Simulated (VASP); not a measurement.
AlP: single point with PBE

The system is AlP.

```xyz
4
Lattice="3.8876 0.0000 0.0000 -1.9438 3.3668 0.0000 0.0000 0.0000 6.3808" Properties=species:S:1:pos:R:3 pbc="T T T"
Al    0.0000    2.2445    0.0003
Al    1.9438    1.1223    3.1907
P     0.0000    2.2445    2.3925
P     1.9438    1.1223    5.5829
```

Measurements of this composition are mostly on another form, of space group No. 216.

| Item | Value |
| --- | --- |
| Program | VASP 6.6.1 |
| Task | single point |
| Functional | PBE |
| Potentials or basis | VASP PAW PBE potentials, release 64 (Al, P) |
| Cutoff | 520 eV |
| k mesh | 12 × 12 × 4 |
| Occupations | gaussian, width 0.02 eV |
| Spin | no spin polarisation |

```yaml
Pressure: -0.1 GPa
Band_gap_on_the_k_mesh: 1.96 eV, indirect (least direct gap 2.35 eV)
```

Levels at points of the mesh, in eV from the valence-band top:
| k point | band 6 | band 7 | band 8 | band 9 | band 10 | band 11 |
| --- | --- | --- | --- | --- | --- | --- |
| (0.00, 0.00, 0.00) | -0.11 | 0.00 | 0.00 | 2.35 | 3.11 | 4.22 |
| (0.50, 0.00, 0.00) | -2.14 | -1.98 | -0.84 | 1.96 | 3.37 | 3.96 |
| (0.00, 0.00, 0.50) | -0.50 | -0.50 | -0.50 | 3.16 | 3.16 | 4.74 |
| (0.50, 0.00, 0.50) | -1.62 | -1.60 | -1.60 | 2.31 | 2.31 | 3.29 |

Run time: 32 s on 1 thread of Intel(R) Xeon(R) 6975P-C (Granite Rapids), with other jobs on the host, peak memory 0.22 GiB.

A k mesh can miss the band edges. Expect the measured gap to be larger: semilocal functionals such as PBE lack the derivative discontinuity.
